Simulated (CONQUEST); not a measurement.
# NbRh3: single point with PBEsol

Crystal: NbRh3.

```xyz
4
Lattice="3.8650 0.0000 0.0000 0.0000 3.8650 0.0000 0.0000 0.0000 3.8650" Properties=species:S:1:pos:R:3 pbc="T T T"
Rh    0.0000    1.9325    1.9325
Rh    1.9325    0.0000    1.9325
Rh    1.9325    1.9325    0.0000
Nb    0.0000    0.0000    0.0000
```

```
Program             : CONQUEST 1.3
Task                : single point
Functional          : PBEsol
Potentials or basis : PseudoDojo NC PBEsol, DZP, grid cutoff 120 Ha
k mesh              : 7 × 7 × 7
Occupations         : fermi-dirac, width 0.05 eV
Spin                : no spin polarisation
```

```yaml
Pressure: -0.1 GPa
Band_gap_on_the_k_mesh: none (metal or under the smearing width)
Mulliken_charges: Rh -0.25; Nb +0.74 e
```

Levels at points of the mesh, in eV from the Fermi level:
```tsv
k point	band 28	band 29	band 30	band 31	band 32	band 33	band 34	band 35	band 36	band 37
(0.00, 0.00, 0.00)	-0.57	0.40	0.92	0.92	0.92	2.64	2.64	3.59	3.59	3.59
```

Wall time 2.9 min on 1 thread of Intel(R) Xeon(R) Platinum 8488C (Sapphire Rapids) (shared host), peak memory 1.1 GiB.

Caveat: Mulliken charges move with the basis; the basis of atomic orbitals isn't converged, which shifts pressures, moduli and gaps.
